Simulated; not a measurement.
# TlBiSe2 (R-3m): phonon calculation by finite displacements, by script

How does TlBiSe2 (R-3m) vibrate, and is it dynamically stable? A script is to give a phonon calculation by finite displacements; the system is TlBiSe2 (R-3m).

Program: an electronic-structure code, driven from Python. Level of theory: DFT PBEsol, plane waves, PAW. These are calculated values, not measurements.

### Step 1. Starting point

It takes space group R-3m (No. 166, trigonal). Conventional cell: a = 4.282 Å, b = 4.282 Å, c = 22.755 Å, α = 90.00°, β = 90.00°, γ = 120.00°. Tl (site symmetry -3m) is surrounded by 6 Se at 3.28 Å. Bi (site symmetry -3m) is surrounded by 6 Se at 2.97 Å. Se (site symmetry 3m) has 3 Bi at 2.97 Å and 3 Tl at 3.28 Å in its first shell of neighbours.

The script holds or builds the structure itself.

### Step 2. Script

The input, run_phonons.py:

```python
"""Lattice dynamics of TlBiSe2 in a supercell."""

from pathlib import Path
import warnings

import dft as az
from ase import Atoms
import numpy as np


def main() -> None:
    warnings.simplefilter("ignore", az.DeckWarning)

    atoms = Atoms(
        ["Tl", "Bi", "Se", "Se"],
        scaled_positions=[
            [0.5, 0.5, 0.5],
            [0.0, 0.0, 0.0],
            [0.73880363, 0.73880363, 0.73880363],
            [0.26119637, 0.26119637, 0.26119637],
        ],
        cell=[
            [2.1411642, 1.23620173, 7.58498069],
            [-2.1411642, 1.23620173, 7.58498069],
            [0.0, -2.47240346, 7.58498069],
        ],
        pbc=True,
    )
    system = az.Crystal.from_ase(atoms)

    # the cell itself: zone-centre modes alone
    calc = (
        system.calculation()
        .functional("pbesol")
        .basis(21 * az.Ha)
        .occupations("fixed")
        .kpoints(6, 6, 6)
        .phonons("fd", supercell=1)
    )
    res = calc.run(threads=1, runs_dir="out")
    folder = Path(res.output_folder) / "results"
    ph = res.phonons

    for mode, w in enumerate(ph.gamma_omega_inv_cm, start=1):
        print(f"Gamma mode {mode:2d}: {w:8.1f} 1/cm  {w / 33.35641:7.3f} THz")
    print(f"{ph.n_members} displaced supercells, sum-rule residual {ph.asr_residual_pre_ev_ang2:.1e} eV/A^2")
    optical = np.sort(ph.gamma_omega_inv_cm)
    print("imaginary modes at Gamma:", int((optical < -10).sum()), "- highest mode", round(float(optical[-1]), 1), "1/cm")


if __name__ == "__main__":
    main()
```

### Step 3. The run

The run is started by

```
python run_phonons.py
```

Standard output:

```text
Gamma mode  1:      0.0 1/cm    0.000 THz
Gamma mode  2:      0.0 1/cm    0.000 THz
Gamma mode  3:      0.0 1/cm    0.000 THz
Gamma mode  4:     26.0 1/cm    0.778 THz
Gamma mode  5:     36.3 1/cm    1.089 THz
Gamma mode  6:     36.3 1/cm    1.089 THz
Gamma mode  7:     62.4 1/cm    1.869 THz
Gamma mode  8:     62.4 1/cm    1.869 THz
Gamma mode  9:    118.8 1/cm    3.563 THz
Gamma mode 10:    124.9 1/cm    3.743 THz
Gamma mode 11:    124.9 1/cm    3.743 THz
Gamma mode 12:    140.7 1/cm    4.219 THz
4 displaced supercells, sum-rule residual 2.5e-04 eV/A^2
imaginary modes at Gamma: 0 - highest mode 140.7 1/cm
```

It took 2.8 min on 1 thread of Arm Neoverse V1, shared host; peak memory 0.88 GiB.

### Step 4. What the engine kept of the run

From the engine's report, whether the script printed it or not:

```
                                                                  item         value
                                                     SCF cycles in all            37
                                                       k-points solved            32
                                                           plane waves          3779
                                                                 bands            36
                                                     valence electrons            60
                                                      free energy (eV)  -34387.75679
                                                      Fermi level (eV)         8.077
lowest empty less highest filled level on the mesh, by band count (eV)         0.124
```

### Step 5. Phonon frequencies

Frequencies in cm⁻¹ (negative: imaginary):

| q | frequencies |
| --- | --- |
| 0.000 0.000 0.000 | 0 0 0 26 36 36 62 62 119 125 125 141 |

### Step 6. Summary of results

| quantity | value |
| --- | --- |
| free energy | -34387.7568 eV (-8596.9392 eV/atom) |
| gap on the mesh | 0.12 eV |
| largest force | 0.049 eV/Å |
| highest frequency | 141 cm⁻¹ |
| imaginary modes at these points | none |

**Reading.** The long-range field of a polar crystal is left out, so longitudinal optical modes near Γ lie too low. No mode at these points is imaginary. Only Γ is listed, so instabilities elsewhere in the zone are not shown. The highest lies at 141 cm⁻¹ (4.2 THz). On the mesh the gap is 0.12 eV; the true edges may lie between its points. Spin-orbit coupling is missing; it shifts edges that sit on the heavy atoms' p or d states. The forces are small. Caveats:
- The cell isn't relaxed first, so the values belong to this volume.
- Spin-orbit coupling, which matters for elements this heavy, is left out.
- No non-analytic term is added, so at the zone centre the longitudinal optical modes of a polar crystal aren't split off.
- The structure comes from a database of computed cells and needn't be a stable or known phase.
- The structure is taken as given and the supercell is small; imaginary modes can come from an unrelaxed or unstable start.
